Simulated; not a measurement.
Input of a run:

input.yaml

```yaml
crystal:
  lattice:
    - [-1.545, 1.545, 5.027]
    - [1.545, -1.545, 5.027]
    - [1.545, 1.545, -5.027]
  atoms:
    - { symbol: Pd, position: [0.0, 0.0, 0.0] }
    - { symbol: Ti, position: [0.66, 0.66, 0.0] }
    - { symbol: Ti, position: [0.34, 0.34, 0.0] }
hamiltonian:
  xc: pbe
  pseudopotentials: { kind: paw }
kpoints:
  mp_grid: { grid: [12, 12, 12] }
scf:
  occupations: { method: fermi_dirac, width: 0.05 }
output:
  forces: true
  stress: true
  eigenvalues: true
```

Potentials or basis: built-in PAW.

Command:

```sh
$ dft run input.yaml --threads 2 --pin off --max-ram 5632MiB --backend cpu --events-out ev --progress --plain --runs-dir out
```

Task: Estimate the largest force.

Result: 0.734 eV/Å.

Task: Estimate the pressure.

Result: 2.6 GPa.

Forces on the atoms (eV/Å):
```
Pd   0.000  0.000  0.000
Ti   0.000  0.000  0.734
Ti   0.000  0.000 -0.734
```
